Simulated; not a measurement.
# SiO2 (P3_121): a series of runs

One crystal, SiO2, is run at these levels: revPBE+D3(BJ), revPBE; tasks: relaxation of cell and atoms.

Everything below comes from runs of the program. Logs are shortened: lines on timing, memory, paths and dates and some standing lists are left out, and cuts for length are marked.

**1. Starting point**

Symmetry: P3_121, No. 152, trigonal system. Conventional cell: a = 4.915 Å, b = 4.915 Å, c = 5.431 Å, α = 90.00°, β = 90.00°, γ = 120.00°. Around Si (site symmetry 2) lie 4 O at 1.61 to 1.62 Å. O (site symmetry 1) is surrounded by 2 Si at 1.61 to 1.62 Å.

The cell comes from a database or a generator and needn't be the stable form of this composition.

**2. Relaxation of cell and atoms, revPBE+D3(BJ)**

input.yaml reads:

```yaml
crystal:
  lattice:
    - [4.9149661767, 0.0, 0.0]
    - [-2.4574830884, 4.2564855678, 0.0]
    - [0.0, 0.0, 5.43130114]
  atoms:
    - { symbol: Si, position: [0.46891141, 0.0, 0.3333333333] }
    - { symbol: Si, position: [0.0, 0.46891141, 0.6666666667] }
    - { symbol: Si, position: [0.53108859, 0.53108859, 0.0] }
    - { symbol: O, position: [0.85582882, 0.58660571, 0.8817756867] }
    - { symbol: O, position: [0.73077689, 0.14417118, 0.5484423533] }
    - { symbol: O, position: [0.41339429, 0.26922311, 0.21510902] }
    - { symbol: O, position: [0.14417118, 0.73077689, 0.4515576467] }
    - { symbol: O, position: [0.58660571, 0.85582882, 0.1182243133] }
    - { symbol: O, position: [0.26922311, 0.41339429, 0.78489098] }
hamiltonian:
  xc: revpbe
  pseudopotentials: { kind: paw }
  dispersion: d3bj
kpoints:
  mp_grid: { grid: [6, 6, 5] }
scf:
  occupations: { method: fermi_dirac, width: 0.05 }
output:
  forces: true
  stress: true
  eigenvalues: true
  write_density: true
  write_potential: true
  elf: true
  volumetric_format: npy
relax:
  f_tol: 0.01
  max_steps: 40
  cell: { stress_tol: 0.05 }
```

Potentials or basis: built-in PAW.

Command:

```sh
dft run input.yaml --threads 4 --pin off --max-ram 11264MiB --backend cpu --events-out ev --progress --plain --runs-dir out
```

What it wrote:

```text
Warning: RAYON_NUM_THREADS=4 ignored (pool sized by the plan → 4); use --threads N
Engine: dft, aarch64-unknown-linux-gnu
Pseudopotentials: kind: paw
Pseudopotential: Si, paw, valence charge 4, recommended cutoff 420 eV (normal), Si.paw
Pseudopotential: O, paw, valence charge 6, recommended cutoff 420 eV (normal), O.paw
Functional definition: revPBE
  parameter kappa = 1.245
  parameter beta = 0.06672455060314922
  exchange = pbe_x(kappa = kappa, mu = beta*pi^2/3)
  correlation = pbe_c(beta = beta)
Crystal: 9 atoms, lattice volume = 113.625 Å³
Basis set: ecut = 420 eV, 2209 PW (Γ), exchange–correlation on 72×72×80 points (8 copies of the dense FFT grid, shifted against one another)
Bands: 33, of which v1, the nominal top of the filled ones, is band 24 counted from 1 (23 counted from 0)
Symmetry: 6 space group operations
Space group: P3121 (ITA 152), of the structure as read, at distance tolerance 4.8e-5 Å
k-points: 27 of 180 (time reversal used)
Non-local potential: Si, projectors of the file, l = 0: 2, l = 1: 2, l = 2: 2
Non-local potential: O, projectors of the file, l = 0: 2, l = 1: 2, l = 2: 1
PAW form: soft (Blöchl's): semilocal exchange-correlation on the pseudo side does not see the compensation charge
PAW frozen core: Si, regenerated for the run's functional, and the local potential with it (the file was generated under x = pbe(κ = 0.804, μ = 0.2195149727645171), c = pbe(β = 0.06672455060314922))
PAW frozen core: O, regenerated for the run's functional, and the local potential with it (the file was generated under x = pbe(κ = 0.804, μ = 0.2195149727645171), c = pbe(β = 0.06672455060314922))
PAW one-centre angular grid: Si, 110 points (default); XC on 64 Gauss nodes
PAW one-centre angular grid: O, 110 points (default); XC on 64 Gauss nodes
Initial density: superposition of atomic densities (neutral atoms: chi_scale 0, normalization atom), corrected by the library's trained network
Initial wavefunctions: pseudopotential atomic-orbital guess
Functional: x = revpbe(κ = 1.245, μ = 0.2195149727645171), c = pbe(β = 0.06672455060314922)
SCF iter   1: F=—  HF=-5338.878445 eV  |F-HF|=—  |Δ(HF+E_count)|=         —  Δρ=2.61e-3  dr2=5.87e-3  ethr=1.77e-3  ⟨swp⟩=6.9  Hψ=4935  notcnv=0  defer=20
preconditioner: auto → Resta (q_TF=auto, 2.363 Å⁻¹)  ε∞=3.0  [insulator: Δε(μ)=6.158 eV  Ē_g=17.139 eV  σ=0.050 eV  W_gap=1.00  n_scr=22 (ndim 8)  ℏωp=24.1 eV  f_vac=0.113  D(μ)=0.00/eV (n_scr^D=0)  ε∞_Penn≈3.0]
SCF iter   2: F=—  HF=-5338.880002 eV  |F-HF|=—  |Δ(HF+E_count)|=   1.56e-3  Δρ=1.35e-3  dr2=9.61e-4  ethr=1.22e-5  ⟨swp⟩=2.8  Hψ=1812  notcnv=0  defer=44
SCF iter   3: F=—  HF=-5338.880733 eV  |F-HF|=—  |Δ(HF+E_count)|=   7.31e-4  Δρ=3.89e-4  dr2=1.69e-4  ethr=2.00e-6  ⟨swp⟩=2.0  Hψ=1245  notcnv=0  defer=44
SCF iter   4: F=—  HF=-5338.880827 eV  |F-HF|=—  |Δ(HF+E_count)|=   9.41e-5  Δρ=7.93e-5  dr2=8.09e-6  ethr=3.53e-7  ⟨swp⟩=2.0  Hψ=1229  notcnv=0  defer=44
SCF iter   5: F=—  HF=-5338.880821 eV  |F-HF|=—  |Δ(HF+E_count)|=   5.76e-6  Δρ=2.15e-5  dr2=5.00e-7  ethr=1.69e-8  ⟨swp⟩=2.0  Hψ=1442  notcnv=0  defer=44
SCF iter   6: F=-5338.880822 eV  HF=-5338.880822 eV  |F-HF|=7.55e-8  |Δ(HF+E_count)|=   1.04e-6  Δρ=5.11e-6  dr2=1.47e-8  ethr=2.08e-10  ⟨swp⟩=15.9  Hψ=7068  notcnv=0
SCF 1 converged in 6 iterations: F = -5338.880822 eV  dr2 = 1.47e-8
relax step   1: F+E_penalty+E_count = -5338.88082231 eV  Δ(F+E_penalty+E_count) = +0.000e0 eV  max|allowed force component| = 3.424e-1 eV/Å  Δτ_max = 0.0000 Å  P = +3.970 GPa  Ω = 113.625 Å³  (6 SCF iters, dr2 threshold 1.00e-7 eV, accepted)
Crystal: 9 atoms, lattice volume = 114.422 Å³
Basis set: ecut = 420 eV, 2221 PW (Γ), exchange–correlation on 72×72×80 points (8 copies of the dense FFT grid, shifted against one another)
Initial density: handed on by an earlier stage of this run
Initial wavefunctions: those handed on with the density
iter 1 solved again at ethr=1.02e-5 eV; its pass at ethr=3.10e-3 eV (dr2=4.90e-3 eV) is discarded
SCF iter   1: F=—  HF=-5338.903123 eV  |F-HF|=—  |Δ(HF+E_count)|=         —  Δρ=2.14e-3  dr2=4.46e-3  ethr=1.02e-5  ⟨swp⟩=2.0  Hψ=3769  notcnv=0
preconditioner: auto → Resta (q_TF=auto, 2.361 Å⁻¹)  ε∞=3.0  [insulator: Δε(μ)=6.061 eV  Ē_g=17.024 eV  σ=0.050 eV  W_gap=1.00  n_scr=22 (ndim 8)  ℏωp=24.1 eV  f_vac=0.123  D(μ)=0.00/eV (n_scr^D=0)  ε∞_Penn≈3.0]
SCF iter   2: F=—  HF=-5338.901713 eV  |F-HF|=—  |Δ(HF+E_count)|=   1.41e-3  Δρ=6.71e-4  dr2=5.39e-4  ethr=9.28e-6  ⟨swp⟩=2.0  Hψ=1377  notcnv=0
[... 70 lines left out ...]
relax step   8: F+E_penalty+E_count = -5338.94210153 eV  Δ(F+E_penalty+E_count) = -9.351e-4 eV  max|allowed force component| = 4.988e-4 eV/Å  Δτ_max = 0.0037 Å  P = -0.013 GPa  Ω = 111.488 Å³  energy of the carried Pulay correction = +8.397e-4 eV  (5 SCF iters, dr2 threshold 3.63e-8 eV, accepted)
iter 1 solved again at ethr=1.46e-7 eV; its pass at ethr=3.10e-3 eV (dr2=7.01e-5 eV) is discarded
SCF iter   1: F=—  HF=-5338.941344 eV  |F-HF|=—  |Δ(HF+E_count)|=         —  Δρ=1.63e-5  dr2=5.19e-8  ethr=1.46e-7  ⟨swp⟩=3.3  Hψ=7336  notcnv=0
preconditioner: auto → Resta (q_TF=auto, 2.371 Å⁻¹)  ε∞=3.1  [insulator: Δε(μ)=6.017 eV  Ē_g=16.934 eV  σ=0.050 eV  W_gap=1.00  n_scr=22 (ndim 8)  ℏωp=24.4 eV  f_vac=0.100  D(μ)=0.00/eV (n_scr^D=0)  ε∞_Penn≈3.1]
SCF iter   2: F=—  HF=-5338.941334 eV  |F-HF|=—  |Δ(HF+E_count)|=   1.00e-5  Δρ=7.78e-6  dr2=1.69e-8  ethr=1.08e-10  ⟨swp⟩=3.1  Hψ=1759  notcnv=0
SCF iter   3: F=—  HF=-5338.941334 eV  |F-HF|=—  |Δ(HF+E_count)|=   3.42e-8  Δρ=3.17e-6  dr2=2.75e-9  ethr=3.53e-11  ⟨swp⟩=2.9  Hψ=1693  notcnv=0
SCF iter   4: F=—  HF=-5338.941334 eV  |F-HF|=—  |Δ(HF+E_count)|=   8.48e-9  Δρ=3.37e-7  dr2=1.51e-10  ethr=5.74e-12  ⟨swp⟩=2.0  Hψ=1539  notcnv=0
SCF iter   5: F=-5338.941334 eV  HF=-5338.941334 eV  |F-HF|=2.73e-12  |Δ(HF+E_count)|=  3.24e-10  Δρ=1.04e-7  dr2=8.71e-12  ethr=1.00e-12  ⟨swp⟩=7.7  Hψ=4544  notcnv=0
SCF 9 converged in 5 iterations: F = -5338.941334 eV  dr2 = 8.71e-12
relax step   9: F+E_penalty+E_count = -5338.94133393 eV  Δ(F+E_penalty+E_count) = +7.676e-4 eV  max|allowed force component| = 5.274e-4 eV/Å  Δτ_max = 0.0000 Å  P = -0.020 GPa  Ω = 111.488 Å³  stress off target by 2.13e-2 GPa  SCF on the basis re-selected at this cell (its energy is not comparable with the rows above)  (5 SCF iters)
basis re-selected at this cell: Δ(F+E_penalty+E_count) = +7.676e-4 eV, ΔP = -0.008 GPa vs the last step (what re-selecting the basis moved, of the pressure what is left beyond the Pulay correction that the steps carried, after the strain that the cell walked since its last selection, with what the two solves' SCF thresholds leave and, on support functions, any second-order correction that the steps lacked; it is no measure of the basis error at this ecutwfc). This SCF's stress stands 2.13e-2 GPa from its target on what of the cell is left free (relax.cell.stress_tol is 5.00e-2 GPa) and its largest allowed force component is 5.27e-4 eV/Å (relax.f_tol is 1.00e-2 eV/Å): within both
SCF converged after 5 iterations
Free energy (F): -5338.941334 eV
Harris-Foulkes:  -5338.941334 eV  (|F-HF|=2.73e-12)
Internal energy: -5338.941334 eV  (E = F + TS)
E sigma→0 (E₀):  -5338.941334 eV
Fermi energy:    5.909120 eV
--- Per-component energies (eV) ---
  E_band       = -187.551867
  E_kinetic    = 1207.887777
  E_local      = -2853.978490  (includes V_loc(G=0)·N_el)
  E_nonlocal   = 354.551729
  E_hartree    = 1021.073747
  E_xc         = -615.255935
  E_vxc        = -712.470291  (∫ρ·V_xc dr)
  E_paw        = -2505.077751  (= ΣΔE_a)
  E_vpaw       = -225.705336  (= ΣTr[D̂ρ^β])
  E_aug_tail   = 0.015374  (compensation charges beyond the density's cutoff)
  E_ewald      = -1945.420270
  E_disp       = -2.587778  (pairwise vdW)
  E_core_change = -0.149738  (= ΣΔE_core)
  E_smearing   = -0.000000  (= −TS)
  E_closure    = -0.000000  (closes the sum)
  Σ components = -5338.941334   (vs F -5338.941334, Δ=0.00e0)
--- Forces (eV/Å), atoms counted from 1 ---
  atom   1  Si    -0.00020075    -0.00000000     0.00000000
  atom   2  Si     0.00010038    -0.00017386     0.00000000
  atom   3  Si     0.00010038     0.00017386    -0.00000000
  atom   4  O     -0.00027746     0.00044879     0.00007071
  atom   5  O      0.00052739     0.00001589     0.00007071
  atom   6  O     -0.00024993    -0.00046468     0.00007071
  atom   7  O     -0.00024993     0.00046468    -0.00007071
  atom   8  O      0.00052739    -0.00001589    -0.00007071
  atom   9  O     -0.00027746    -0.00044879    -0.00007071
  max |Σ_I F_I| component: 4.95e-17 eV/Å
--- Stress (GPa, compression-positive) ---
       -0.021310      -0.000000       0.000000
       -0.000000      -0.021310      -0.000000
        0.000000      -0.000000      -0.017735
  P = ⅓ Tr σ = -0.0201 GPa (-0.201 kbar)
--- Band table (eV; the first three rows and the last of 27) ---
  k-point 0: bands = ["-16.5213", "-15.0217", "-15.0217", "-14.3877", "-14.3877", "-14.3522", "-5.1633", "-5.1633", "-2.4810", "-2.4026", "-2.2110", "-2.2110", "-0.0471", "-0.0471", "0.2607", "0.4711", "1.4860", "1.4860", "1.5428", "1.7812", "1.7812", "1.9048", "2.5716", "2.5716", "8.8340", "12.1471", "12.1471", "12.8637", "12.8637", "14.0366", "14.4614", "15.0832", "15.0832"]
  k-point 1: bands = ["-16.4428", "-15.4496", "-14.6651", "-14.3914", "-14.3762", "-14.3573", "-5.7917", "-4.3771", "-2.6321", "-2.4348", "-2.4276", "-1.9323", "-0.1549", "0.1598", "0.2895", "0.6127", "1.3178", "1.3862", "1.4830", "1.5030", "1.7439", "2.0211", "2.6139", "2.6874", "9.2358", "11.9354", "12.3254", "12.3438", "13.1650", "13.7793", "14.2475", "14.7784", "14.9815"]
  k-point 2: bands = ["-16.2162", "-15.8696", "-14.4597", "-14.3842", "-14.3702", "-14.3663", "-6.1405", "-3.5935", "-2.9833", "-2.5560", "-2.5404", "-1.7072", "0.0001", "0.2470", "0.2930", "0.8124", "1.0552", "1.0745", "1.2757", "1.4815", "1.6024", "2.3124", "2.6069", "2.7369", "10.2237", "11.3869", "12.1642", "12.1791", "12.8972", "13.6361", "14.3986", "14.4225", "14.6679"]
  k-point 26: bands = ["-15.9091", "-15.4179", "-15.2102", "-14.4865", "-14.4653", "-14.4323", "-4.8732", "-4.4032", "-3.5465", "-2.2276", "-1.9951", "-1.9595", "-0.3582", "0.0869", "0.1224", "0.9052", "0.9656", "1.0325", "1.7260", "1.8242", "1.9309", "2.1880", "2.2560", "2.4055", "11.5767", "12.4468", "12.4795", "12.8183", "13.0612", "13.2189", "13.9661", "14.0499", "14.5276"]
--- Relaxed structure (7 steps of the walk, 7 accepted, 2 SCFs on fresh bases) ---
  F+E_penalty+E_count = -5338.94133393 eV   max|allowed force component| = 5.274e-4 eV/Å   (the final SCF, on the basis selected at the relaxed cell)
  cell:  # Å, volume = 111.4885 Å³
    - [4.882698495493747, 2.8677991592698375e-11, -1.9471186085917384e-18]
    - [-2.4413492477717096, 4.228540936103305, 1.9471186085785342e-18]
    - [-2.151670456794583e-18, 1.242267517404018e-18, 5.39982255143707]
  atoms:
    - { symbol: Si, position: [0.4625393435435813, -6.973254786056126e-19, 0.3333333333333334] }
    - { symbol: Si, position: [-2.7559721216328322e-17, 0.4625393435435813, 0.6666666666666669] }
    - { symbol: Si, position: [0.5374606564564188, 0.5374606564564189, -1.7744095558720674e-20] }
    - { symbol: O, position: [0.8720146325154339, 0.5922102472732956, 0.8916329148728622] }
    - { symbol: O, position: [0.7201956147578621, 0.12798536748456618, 0.5582995815395285] }
    - { symbol: O, position: [0.40778975272670426, 0.279804385242138, 0.22496624820619507] }
    - { symbol: O, position: [0.12798536748456615, 0.7201956147578621, 0.44170041846047164] }
    - { symbol: O, position: [0.592210247273296, 0.8720146325154341, 0.10836708512713823] }
    - { symbol: O, position: [0.2798043852421381, 0.40778975272670426, 0.7750337517938048] }
```

It took 32 s on 4 threads of Arm Neoverse V1, shared host; peak memory 0.45 GiB.

What came out:

| Quantity | Value |
| --- | --- |
| Free energy | -5338.9413 eV |
| Relaxed volume | 12.39 Å³/atom |
| Relaxed cell | a = 4.883 Å, b = 4.883 Å, c = 5.400 Å, α = 90.00°, β = 90.00°, γ = 120.00° |
| Space group after relaxing (to 0.05 Å) | P3_121 (No. 152) |
| Energy gained by relaxing | 6.7 meV/atom |
| Ionic steps | 9 |
| Pressure after relaxing | 0.0 GPa |
| Band gap on the k mesh | 6.02 eV, indirect (least direct gap 6.26 eV) |

The path:
```tsv
step	energy change (eV)	largest force (eV/Å)	volume (Å³)
1	0.0000	0.3932	113.63
2	-0.0207	0.2772	114.42
3	-0.0360	0.0903	115.17
4	-0.0532	0.0802	113.58
5	-0.0658	0.0316	111.91
6	-0.0665	0.0047	111.73
7	-0.0603	0.0046	111.73
8	-0.0613	0.0005	111.49
9	-0.0605	0.0005	111.49
```

Final structure:
```
Si O
1.0
     4.88270    0.00000    0.00000
    -2.44135    4.22854    0.00000
     0.00000    0.00000    5.39982
Si O
3 6
Direct
  0.46254 0.00000 0.33333
  0.00000 0.46254 0.66667
  0.53746 0.53746 0.00000
  0.87201 0.59221 0.89163
  0.72020 0.12799 0.55830
  0.40779 0.27980 0.22497
  0.12799 0.72020 0.44170
  0.59221 0.87201 0.10837
  0.27980 0.40779 0.77503
```

Caveat: odd divisions of the mesh miss points on the zone boundary, where band edges often lie, so the gap on the mesh can be too wide; the plane-wave basis is chosen anew once the cell has moved, so the energies of steps on either side of that aren't comparable; the pressure holds a Pulay correction of +0.6 GPa for the finite cutoff; the PAW data sets come from PBE, with cores solved anew for the run's functional, which leaves a small shift of forces and pressure. A k mesh can miss the band edges.

**3. Relaxation of cell and atoms, revPBE**

Edit input.yaml of step 2 so:

```diff
@@ -18,3 +18,2 @@
   pseudopotentials: { kind: paw }
-  dispersion: d3bj
 kpoints:
@@ -27,6 +26,2 @@
   eigenvalues: true
-  write_density: true
-  write_potential: true
-  elf: true
-  volumetric_format: npy
 relax:
```

Potentials or basis: built-in PAW.

Command:

```sh
dft run input.yaml --threads 4 --pin off --max-ram 11264MiB --backend cpu --events-out ev --progress --plain --runs-dir out
```

Wall time 34 s (4 threads of Arm Neoverse V1, shared host); peak memory 0.45 GiB.

The run converged. Its results:

```yaml
Free_energy: -5336.5311 eV
Relaxed_volume: 13.88 Å³/atom
Relaxed_cell: a = 5.089 Å, b = 5.089 Å, c = 5.572 Å, α = 90.00°, β = 90.00°, γ = 120.00°
Space_group_after_relaxing_to_0.05_Å: P3_121 (No. 152)
Energy_gained_by_relaxing: 18.9 meV/atom
Ionic_steps: 11
Pressure_after_relaxing: 0.0 GPa
Band_gap_on_the_k_mesh: 5.73 eV, indirect (least direct gap 6.06 eV)
```

The path:
```tsv
step	energy change (eV)	largest force (eV/Å)	volume (Å³)
1	0.0000	0.3756	113.63
2	-0.0830	0.1744	116.37
3	-0.1096	0.0812	119.54
4	-0.1167	0.0546	121.73
5	-0.1171	0.0290	122.70
6	-0.1176	0.0060	122.59
7	-0.1647	0.0060	122.59
8	-0.1638	0.0044	124.14
9	-0.1623	0.0088	124.73
10	-0.1616	0.0011	124.96
11	-0.1698	0.0011	124.96
```

Final structure:
```
CELL_PARAMETERS angstrom
5.08887 0.00000 0.00000
-2.54444 4.40709 0.00000
0.00000 0.00000 5.57161
ATOMIC_POSITIONS crystal
Si 0.48396 0.00000 0.33333
Si 0.00000 0.48396 0.66667
Si 0.51604 0.51604 0.00000
O 0.82562 0.58396 0.86059
O 0.75834 0.17438 0.52726
O 0.41604 0.24166 0.19393
O 0.17438 0.75834 0.47274
O 0.58396 0.82562 0.13941
O 0.24166 0.41604 0.80607
```

Levels at points of the mesh, in eV from the valence-band top:
| k point | band 20 | band 21 | band 22 | band 23 | band 24 | band 25 | band 26 | band 27 | band 28 | band 29 |
| --- | --- | --- | --- | --- | --- | --- | --- | --- | --- | --- |
| (0.00, 0.00, 0.00) | -0.91 | -0.91 | -0.36 | -0.36 | -0.33 | 5.73 | 9.11 | 9.11 | 9.24 | 9.24 |
| (0.00, -0.50, 0.00) | -1.08 | -1.02 | -0.84 | -0.28 | 0.00 | 7.79 | 8.60 | 9.50 | 9.66 | 10.00 |

Caveat: odd divisions of the mesh miss points on the zone boundary, where band edges often lie, so the gap on the mesh can be too wide; the plane-wave basis is chosen anew once the cell has moved, so the energies of steps on either side of that aren't comparable; the pressure holds a Pulay correction of +0.5 GPa for the finite cutoff; the PAW data sets come from PBE, with cores solved anew for the run's functional, which leaves a small shift of forces and pressure. revPBE gaps usually lie below the measured ones, often by a third to a half.
